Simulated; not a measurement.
# CdO (Monteponite) (Fm-3m): further runs

Aim: see how the results for CdO (Monteponite) move with the level of theory and the settings. Levels: r2SCAN0, r2SCAN. Tasks: relaxation of the atoms, atomic charges.

All numbers are computed with an electronic-structure code; they aren't measurements. Logs are shortened: lines on timing, memory, paths and dates and some standing lists are left out, and cuts for length are marked.

### 1 Starting point

Symmetry: Fm-3m, No. 225, cubic system. Conventional cell: a = 4.699 Å, b = 4.699 Å, c = 4.699 Å, α = 90.00°, β = 90.00°, γ = 90.00°. Cd (site symmetry m-3m) is surrounded by 6 O at 2.35 Å. Around O (site symmetry m-3m) lie 6 Cd at 2.35 Å.

### 2 Relaxation of the atoms, r2SCAN0 (atoms moved at random, drawn with an rms of 0.15 Å)

File input.yaml:

```yaml
crystal:
  lattice:
    - [0.0, 2.3495, 2.3495]
    - [2.3495, 0.0, 2.3495]
    - [2.3495, 2.3495, 0.0]
  atoms:
    - { symbol: Cd, position: [-0.028434, 0.00145, 0.064664] }
    - { symbol: O, position: [0.513392, 0.453261, 0.564424] }
hamiltonian:
  xc: r2scan0
  pseudopotentials: { kind: paw, partial_waves: polarizable }
kpoints:
  mp_grid: { grid: [6, 6, 6] }
scf:
  occupations: { method: methfessel_paxton, width: 0.15 }
output:
  forces: true
  stress: true
relax:
  f_tol: 0.01
  max_steps: 40
```

Potentials or basis: built-in PAW polarizable.

Command:

```sh
$ dft run input.yaml --threads 1 --pin off --max-ram 2560MiB --backend cpu --events-out ev --progress --plain --runs-dir out
```

Output:

```text
Warning: output.stress: scf.convergence.dr2_threshold = 1e-7 eV (the SCF's general default) is looser than the 2e-10 eV advised for a printed stress (1e-10 eV for each atom of the cell: 2). What an SCF threshold leaves in a stress goes as its square root, and in the free energy as the threshold itself, and one threshold admits the most on a small cell: of the crystals measured, under no hybrid functional and no lock of the moments, on runs that ended without the residual-converged pass, on stresses that held no estimate of that error, the worst erred by over 100 MPa in a component at 1e-7 eV an atom and by under 5 at 1e-10. Every solve of this run answers to scf.convergence.dr2_threshold, and the tensor of one is reported: a single SCF on the reported geometry and on this run's grids (its basis.xc_grid and basis.ecutrho_ratio typed), with scf.convergence.dr2_threshold at 2e-10 eV or tighter, prints it and tightens no other solve. Else set scf.convergence.dr2_threshold to 2e-10 eV or tighter. The threshold is an SCF's pass mark: one that does not reach it within its budget of iterations ends unconverged, or closes short of it on a stop that the run arms, and scf.convergence.dr2_threshold's page says what that costs each kind of run
Warning: output.stress: scf.exx.energy_threshold = 1e-6 eV is looser than the 2e-8 eV advised for a stress under a hybrid functional (1e-8 eV for each atom of the cell: 2). Every SCF of the exchange loop can meet its threshold on dr2 while the loop round them stops early: no threshold on dr2 bounds what that leaves in the stress. Every solve of this run answers to scf.exx.energy_threshold, and the tensor of one is reported: a single SCF on the reported geometry and on this run's grids (its basis.xc_grid and basis.ecutrho_ratio typed), with scf.exx.energy_threshold at 2e-8 eV or tighter, prints it and tightens no other solve. Else set scf.exx.energy_threshold to 2e-8 eV or tighter. The threshold is the loop's pass mark: a loop that does not reach it within its budget of cycles ends unconverged, and scf.exx.energy_threshold's page has the law
Warning: RAYON_NUM_THREADS=1 ignored (pool sized by the plan → 1); use --threads N
Engine: dft, x86_64-unknown-linux-gnu
Pseudopotentials: kind: paw
Pseudopotential: Cd, paw, valence charge 20, recommended cutoff 500 eV (meta_gga), Cd.paw
Pseudopotential: O, paw, valence charge 6, recommended cutoff 500 eV (meta_gga), O.paw
Functional definition: r2SCAN0
  parameter a = 0.25
  parameter k0 = 0.174
  parameter k1 = 0.065
  parameter a1 = 4.9479
  exchange = (1 - a)*r2scan_x(k0 = k0, k1 = k1, a1 = a1) + a*exact_x
  correlation = r2scan_c
Crystal: 2 atoms, lattice volume = 25.939 Å³
Basis set: ecut = 500 eV, 645 PW (Γ), exchange–correlation on 100×100×100 points (64 copies of the dense FFT grid, shifted against one another)
Bands: 17, of which v1, the nominal top of the filled ones, is band 13 counted from 1 (12 counted from 0)
Symmetry: 1 space group operations
Space group: P1 (ITA 1), of the structure as read, at distance tolerance 3.0e-5 Å
k-points: 112 of 216 (time reversal used)
Non-local potential: Cd, projectors of the file, l = 0: 3, l = 1: 2, l = 2: 2, l = 3: 1
Non-local potential: O, projectors of the file, l = 0: 2, l = 1: 2, l = 2: 1
PAW form: soft (Blöchl's): semilocal exchange-correlation on the pseudo side does not see the compensation charge
PAW frozen core: Cd, regenerated for the run's functional, and the local potential with it (the file was generated under x = pbe(κ = 0.804, μ = 0.2195149727645171), c = pbe(β = 0.06672455060314922))
PAW frozen core: O, regenerated for the run's functional, and the local potential with it (the file was generated under x = pbe(κ = 0.804, μ = 0.2195149727645171), c = pbe(β = 0.06672455060314922))
PAW one-centre angular grid: Cd, 590 points (default); XC on 160 Gauss nodes
PAW one-centre angular grid: O, 302 points (default); XC on 160 Gauss nodes
Initial density: superposition of atomic densities (neutral atoms: chi_scale 0, normalization atom), corrected by the library's trained network
Initial wavefunctions: pseudopotential atomic-orbital guess
Functional: x = r2scan, c = r2scan; τ floored in thin density (d = 2e-4 eV/Å³), warm-up for x = 0.75 r2scan + 0.25 exact, c = r2scan; τ floored in thin density (d = 2e-4 eV/Å³)
Partial waves of O: polarizable
Partial waves of Cd: polarizable
SCF iter   1: F=—  HF=-8836.611251 eV  |F-HF|=—  |Δ(HF+E_count)|=         —  Δρ=1.19e-2  dr2=3.32e-2  dr2_τ=5.83e-2  ethr=1.77e-3  ⟨swp⟩=7.7  Hψ=8453  notcnv=0
preconditioner: auto → none  [insulator: Δε(μ)=0.173 eV  Ē_g=16.521 eV  σ=0.150 eV  W_gap=0.74  n_scr=14 (ndim 8)  ℏωp=30.9 eV  f_vac=0.001  D(μ)=0.27/eV (n_scr^D=0)]
SCF iter   2: F=—  HF=-8836.630900 eV  |F-HF|=—  |Δ(HF+E_count)|=   1.96e-2  S|Δr|=    0.00e0  Δρ=7.90e-3  dr2=6.95e-3  dr2_τ=2.42e-3  ethr=1.28e-4  ⟨swp⟩=3.1  Hψ=4348  notcnv=0
preconditioner: auto → Kerker (q_TF=auto, 2.729 Å⁻¹)  [metal: Δε(μ)=0.046 eV  Ē_g=16.460 eV  σ=0.150 eV  W_gap=0.25  n_scr=14 (ndim 8)  ℏωp=30.9 eV  f_vac=0.003  D(μ)=0.40/eV (n_scr^D=0)]
SCF iter   3: F=—  HF=-8836.630006 eV  |F-HF|=—  |Δ(HF+E_count)|=   8.94e-4  S|Δr|=    0.00e0  Δρ=3.71e-3  dr2=1.73e-3  dr2_τ=2.57e-4  ethr=2.67e-5  ⟨swp⟩=3.0  Hψ=3749  notcnv=0
iter 4 solved again at ethr=3.85e-7 eV; its pass at ethr=6.67e-6 eV (dr2=1.00e-4 eV) is discarded
SCF iter   4: F=—  HF=-8836.630070 eV  |F-HF|=—  |Δ(HF+E_count)|=   6.41e-5  S|Δr|=    0.00e0  Δρ=1.02e-3  dr2=9.50e-5  dr2_τ=2.59e-5  ethr=3.85e-7  ⟨swp⟩=3.0  Hψ=6941  notcnv=0
SCF iter   5: F=—  HF=-8836.630075 eV  |F-HF|=—  |Δ(HF+E_count)|=   4.82e-6  S|Δr|=    0.00e0  Δρ=2.29e-4  dr2=7.00e-6  dr2_τ=7.53e-7  ethr=3.65e-7  ⟨swp⟩=2.1  Hψ=3374  notcnv=0
SCF iter   6: F=—  HF=-8836.630076 eV  |F-HF|=—  |Δ(HF+E_count)|=   1.69e-6  S|Δr|=    0.00e0  Δρ=7.14e-5  dr2=1.46e-6  dr2_τ=7.46e-8  ethr=2.69e-8  ⟨swp⟩=3.0  Hψ=3746  notcnv=0
SCF iter   7: F=—  HF=-8836.630076 eV  |F-HF|=—  |Δ(HF+E_count)|=   2.62e-7  S|Δr|=    0.00e0  Δρ=1.16e-5  dr2=3.33e-8  dr2_τ=3.10e-9  ethr=5.63e-9  ⟨swp⟩=3.0  Hψ=3710  notcnv=0
SCF iter   8: F=—  HF=-8836.630076 eV  |F-HF|=—  |Δ(HF+E_count)|=   4.66e-9  S|Δr|=    0.00e0  Δρ=3.17e-6  dr2=1.73e-9  dr2_τ=2.12e-10  ethr=1.28e-10  ⟨swp⟩=3.0  Hψ=4170  notcnv=0
SCF iter   9: F=-8836.630076 eV  HF=-8836.630076 eV  |F-HF|=2.18e-11  |Δ(HF+E_count)|=  5.29e-10  S|Δr|=    0.00e0  Δρ=6.20e-7  dr2=8.23e-11  dr2_τ=6.75e-12  ethr=6.63e-12  ⟨swp⟩=3.0  Hψ=3982  notcnv=0
[... 110 lines left out ...]
SCF iter   1: F=—  HF=-8835.901607 eV  |F-HF|=—  |Δ(HF+E_count)|=         —  Δρ=6.98e-5  dr2=1.13e-6  dr2_τ=1.70e-7  ethr=9.77e-8  ⟨swp⟩=4.4  Hψ=4740  notcnv=0
preconditioner: auto → none  [insulator: Δε(μ)=1.985 eV  Ē_g=19.365 eV  σ=0.150 eV  W_gap=1.00  n_scr=14 (ndim 8)  ℏωp=30.9 eV  f_vac=0.007  D(μ)=-0.00/eV (n_scr^D=0)]
SCF iter   2: F=—  HF=-8835.901607 eV  |F-HF|=—  |Δ(HF+E_count)|=   3.69e-7  S|Δr|=    0.00e0  Δρ=1.09e-5  dr2=3.26e-8  dr2_τ=5.36e-9  ethr=3.41e-9  ⟨swp⟩=3.0  Hψ=4118  notcnv=0
SCF iter   3: F=—  HF=-8835.901607 eV  |F-HF|=—  |Δ(HF+E_count)|=   9.72e-8  S|Δr|=    0.00e0  Δρ=5.81e-6  dr2=5.43e-9  dr2_τ=9.53e-10  ethr=2.78e-11  ⟨swp⟩=4.0  Hψ=4992  notcnv=0
SCF iter   4: F=-8835.901607 eV  HF=-8835.901607 eV  |F-HF|=1.64e-11  |Δ(HF+E_count)|=   2.15e-9  S|Δr|=    0.00e0  Δρ=5.16e-7  dr2=1.38e-10  dr2_τ=1.05e-11  ethr=2.03e-11  ⟨swp⟩=3.0  Hψ=3954  notcnv=0
SCF 9 converged in 4 iterations: F = -8835.901607 eV  dr2 = 1.38e-10
  Residual-converged pass: ⟨swp⟩=3.0  Hψ=4052  notcnv=0  max |occ|·‖R‖ = 6.3e-7 eV (tolerance 6.6e-7 eV)  dr2=1.42e-10  dr2_τ=1.28e-11  dr2_onsite=1.23e-11  max |Δocc| = 5.3e-27
hybrid outer 3: dexx = +9.052e-8 eV, tail = 2.18e-9 eV, Δε = 1.23e-4 eV (about 4.43e-6 eV left of the loop's levels), ΔF = 5.52e-2 eV/Å (tail 8.45e-3)
relax step   3: F+E_penalty+E_count = -8835.90160669 eV  Δ(F+E_penalty+E_count) = -1.844e-2 eV  max|allowed force component| = 5.379e-3 eV/Å  Δτ_max = 0.0507 Å  (19 SCF iters, dr2 threshold 4.71e-6 eV, accepted)
Frozen-core exchange: fock
Partial waves of O: polarizable
Partial waves of Cd: polarizable
iter 1 solved again at ethr=1.00e-12 eV; its pass at ethr=1.00e-1 eV (dr2=4.60e-11 eV) is discarded
SCF iter   1: F=—  HF=-8835.901607 eV  |F-HF|=—  |Δ(HF+E_count)|=         —  Δρ=9.69e-7  dr2=1.41e-10  dr2_τ=1.35e-11  ethr=1.45e-12 (applied; sched 1.00e-12)  ⟨swp⟩=6.6  Hψ=9039  notcnv=0
SCF iter   2: F=-8835.901607 eV  HF=-8835.901607 eV  |F-HF|=5.46e-12  |Δ(HF+E_count)|=  5.09e-11  S|Δr|=    0.00e0  Δρ=3.79e-7  dr2=2.49e-11  dr2_τ=3.80e-12  ethr=1.00e-12  ⟨swp⟩=2.4  Hψ=3427  notcnv=0
SCF 10 converged in 2 iterations: F = -8835.901607 eV  dr2 = 2.49e-11
  Residual-converged pass: ⟨swp⟩=2.0  Hψ=2804  notcnv=0  max |occ|·‖R‖ = 6.3e-6 eV (tolerance 6.7e-6 eV)  dr2=2.49e-11  dr2_τ=4.11e-12  dr2_onsite=1.94e-12  max |Δocc| = 3.7e-30
hybrid outer 1: dexx = +3.811e-11 eV, tail = 4.93e-11 eV
Frozen-core exchange: fock
Partial waves of O: polarizable
Partial waves of Cd: polarizable
SCF iter   1: F=—  HF=-8835.901607 eV  |F-HF|=—  |Δ(HF+E_count)|=         —  Δρ=5.11e-7  dr2=2.06e-11  dr2_τ=4.95e-12  ethr=1.11e-12 (applied; sched 1.00e-12)  ⟨swp⟩=5.8  Hψ=4773  notcnv=0
SCF iter   2: F=-8835.901607 eV  HF=-8835.901607 eV  |F-HF|=7.28e-12  |Δ(HF+E_count)|=  1.82e-12  S|Δr|=    0.00e0  Δρ=2.37e-7  dr2=4.25e-12  dr2_τ=9.33e-13  ethr=1.00e-12  ⟨swp⟩=2.0  Hψ=3360  notcnv=0
SCF 11 converged in 2 iterations: F = -8835.901607 eV  dr2 = 4.25e-12
  Residual-converged pass: ⟨swp⟩=4.0  Hψ=5027  notcnv=0  max |occ|·‖R‖ = 1.0e-8 eV (tolerance 1.0e-8 eV)  dr2=4.27e-12  dr2_τ=9.67e-13  dr2_onsite=1.05e-12  max |Δocc| = 4.8e-30
hybrid outer 2: dexx = +1.904e-12 eV, tail = 1.25e-11 eV, Δε = 3.96e-6 eV (about 7.34e-6 eV left of the loop's levels), ΔF = 1.42e-5 eV/Å (tail 3.58e-4)
relax step   4: F+E_penalty+E_count = -8835.90160669 eV  Δ(F+E_penalty+E_count) = -6.658e-10 eV  max|allowed force component| = 5.172e-3 eV/Å  Δτ_max = 0.0000 Å  (4 SCF iters, accepted)
Frozen-core exchange: fock
Partial waves of O: polarizable
Partial waves of Cd: polarizable
iter 1 solved again at ethr=1.00e-12 eV; its pass at ethr=1.00e-1 eV (dr2=5.06e-12 eV) is discarded
SCF iter   1: F=—  HF=-8835.901607 eV  |F-HF|=—  |Δ(HF+E_count)|=         —  Δρ=2.75e-7  dr2=5.82e-12  dr2_τ=1.22e-12  ethr=1.02e-12 (applied; sched 1.00e-12)  ⟨swp⟩=4.4  Hψ=6069  notcnv=0
SCF iter   2: F=-8835.901607 eV  HF=-8835.901607 eV  |F-HF|=1.82e-12  |Δ(HF+E_count)|=  3.64e-12  S|Δr|=    0.00e0  Δρ=1.25e-7  dr2=1.36e-12  dr2_τ=2.93e-13  ethr=1.00e-12  ⟨swp⟩=2.0  Hψ=3360  notcnv=0
SCF 12 converged in 2 iterations: F = -8835.901607 eV  dr2 = 1.36e-12
  Residual-converged pass: ⟨swp⟩=4.0  Hψ=4682  notcnv=0  max |occ|·‖R‖ = 9.9e-9 eV (tolerance 1.0e-8 eV)  dr2=1.45e-12  dr2_τ=3.05e-13  dr2_onsite=2.77e-13  max |Δocc| = 1.2e-30
hybrid outer 1: dexx = +1.990e-13 eV, tail = 3.84e-12 eV, ΔF = 1.26e-6 eV/Å
hybrid SCF converged: 1 outer / 2 inner (+0 warm-up), last move |dexx| = 1.99e-13 eV, tail = 3.84e-12 eV
Stability not checked: this state was not tested for a lower state beside it, because the functional holds exact exchange (a hybrid, or Hartree-Fock), whose exchange loop this test does not read (fock_operator; see scf.lower_state_search)
Free energy (F): -8835.901607 eV
Frozen-core exchange: fock
Harris-Foulkes:  -8835.901607 eV  (|F-HF|=1.82e-12)
Internal energy: -8835.901607 eV  (E = F + TS)
E sigma→0 (E₀):  -8835.901607 eV
Fermi energy:    12.035969 eV
Step filling:    the computed levels leave a gap of 1.9846 eV = 13.2 smearing widths at the electron count; against every level under it full and every level over it empty, smearing changes F+E_penalty+E_count by +1.06e-19 meV and its σ→0 estimate by -2.24e-18 meV
--- Per-component energies (eV) ---
  E_band       = -451.501909
  E_kinetic    = 683.537112
  E_local      = -3041.533849  (includes V_loc(G=0)·N_el)
  E_nonlocal   = 83.630615
  E_hartree    = 1412.909845
  E_xc         = -186.938694
  E_vxc        = -267.085773  (∫ρ·V_xc dr)
  E_exx        = -118.756824  (= α·E_x^exact, valence–valence)
  E_paw        = -4204.127745  (= ΣΔE_a)
  E_vpaw       = -514.442838  (= ΣTr[D̂ρ^β])
  E_aug_tail   = 0.001068  (compensation charges beyond the density's cutoff)
  E_vtau       = 16.085716  (kinetic-family band-sum trace: ∫τ·v_τ [+ j·A + Jᵃ·Aᵃ] dr)
  E_ewald      = -3463.599611
  E_core_change = -1.023524  (= ΣΔE_core)
  E_smearing   = 0.000000  (= −TS)
  E_closure    = -0.000000  (closes the sum)
  Σ components = -8835.901607   (vs F -8835.901607, Δ=0.00e0)
--- Forces (eV/Å), atoms counted from 1 ---
  atom   1  Cd    -0.00517350     0.00348478    -0.00023979
  atom   2  O      0.00517150    -0.00348104     0.00024029
  max |Σ_I F_I| component: 3.74e-6 eV/Å
--- Stress (GPa, compression-positive) ---
       -2.485027       0.000072      -0.000005
        0.000072      -2.485297       0.000004
       -0.000005       0.000004      -2.485514
  P = ⅓ Tr σ = -2.4853 GPa (-24.853 kbar)
--- Band table (eV; the first three rows and the last of 112) ---
  k-point 0: bands = ["-95.9899", "-55.1142", "-55.1142", "-55.1142", "-8.5223", "3.3199", "3.3199", "3.3199", "3.5866", "3.5866", "9.6488", "9.6488", "9.6488", "13.0164", "28.3136"]
  k-point 1: bands = ["-95.9896", "-55.1189", "-55.1149", "-55.1149", "-8.3378", "3.2069", "3.2672", "3.2672", "3.5136", "3.5136", "8.2269", "10.0095", "10.0095", "14.9092", "25.9965"]
  k-point 2: bands = ["-95.9891", "-55.1283", "-55.1164", "-55.1164", "-7.9421", "2.7933", "2.8656", "2.8656", "3.7353", "3.7353", "7.1007", "10.6954", "10.6954", "17.2269", "22.8115"]
  k-point 111: bands = ["-95.9887", "-55.1330", "-55.1171", "-55.1171", "-7.7284", "2.4866", "2.6764", "2.6764", "3.8625", "3.8625", "6.8879", "11.0317", "11.0317", "18.0922", "21.6645"]
  guard bands above this table: 2 of the run's 17 bands. The solve was not asked for them (output.publish_guard_bands: true or output.eigenvalues: true publishes all)
--- Relaxed structure (4 steps of the walk, 4 accepted, 0 SCFs on fresh bases) ---
  F+E_penalty+E_count = -8835.90160669 eV   max|allowed force component| = 5.172e-3 eV/Å
  atoms:
    - { symbol: Cd, position: [-0.007782212913125194, -0.022368392004717016, 0.06458895852788246] }
    - { symbol: O, position: [0.4927402129131251, 0.47707939200471694, 0.5644990414721179] }
```

It took 4.9 min on 1 thread of Intel Xeon Platinum 8375C at 2.90GHz (Ice Lake), shared host; peak memory 1.6 GiB.

Results:

- Free energy: -8835.9016 eV
- Energy gained by relaxing: 20.0 meV/atom
- Ionic steps: 4
- Pressure after relaxing: -2.5 GPa
- Largest force after relaxing: 0.006 eV/Å
- Band gap on the k mesh: 1.98 eV, indirect (least direct gap 3.37 eV)

Forces in eV/Å, atoms in the order of the input:
```
Cd  -0.005  0.003  0.000
O    0.005 -0.003  0.000
```

The path:
```tsv
step	energy change (eV)	largest force (eV/Å)
1	0.0000	0.5424
2	-0.0215	0.3616
3	-0.0399	0.0069
4	-0.0399	0.0062
```

Final structure:
```xyz
2
Lattice="0.0000 2.3495 2.3495 2.3495 0.0000 2.3495 2.3495 2.3495 0.0000" Properties=species:S:1:pos:R:3 pbc="T T T"
Cd    0.0992    0.1335   -0.0708
O     2.4472    2.4840    2.2786
```

Caveat: the PAW data sets come from PBE, with cores solved anew for the run's functional, which leaves a small shift of forces and pressure; the thresholds are loose for stress.

### 3 Atomic charges, r2SCAN

File input.yaml:

```yaml
crystal:
  lattice:
    - [0.0, 2.3495, 2.3495]
    - [2.3495, 0.0, 2.3495]
    - [2.3495, 2.3495, 0.0]
  atoms:
    - { symbol: Cd, position: [0.0, 0.0, 0.0] }
    - { symbol: O, position: [0.5, 0.5, 0.5] }
hamiltonian:
  xc: r2scan
  pseudopotentials: { kind: paw, accuracy: standard }
kpoints:
  mp_grid: { grid: [6, 6, 6] }
scf:
  occupations: { method: gaussian, width: 0.05 }
output:
  forces: true
  stress: true
  eigenvalues: true
  bader: true
  populations: true
  write_density: true
  write_potential: true
  elf: true
  volumetric_format: npy
```

Potentials or basis: SSSP efficiency PAW.

Command:

```sh
$ dft run input.yaml --threads 1 --pin off --max-ram 2560MiB --backend cpu --events-out ev --progress --plain --runs-dir out
```

It took 19 s on 1 thread of Intel Xeon Platinum 8375C at 2.90GHz (Ice Lake), shared host; peak memory 1.3 GiB.

It converged, with:

```yaml
Free_energy: -8829.5146 eV
Pressure: 0.7 GPa
Band_gap_on_the_k_mesh: 0.11 eV, indirect (least direct gap 1.48 eV)
Bader_charges: Cd +1.25; O -1.25 e
```

Levels at points of the mesh, in eV from the valence-band top:
```csv
k point,band 9,band 10,band 11,band 12,band 13,band 14,band 15,band 16,band 17
"(0.00, 0.00, 0.00)",-6.59,-6.59,-1.37,-1.37,-1.37,0.11,15.32,17.81,17.81
"(0.00, 0.00, -0.50)",-6.37,-6.37,-3.83,0.00,0.00,5.07,8.06,12.76,12.76
"(0.00, -0.50, -0.50)",-6.24,-5.91,-4.31,-2.33,-2.33,4.63,9.30,11.82,14.32
```

Caveat: the pressure holds a Pulay correction of +0.6 GPa for the finite cutoff.
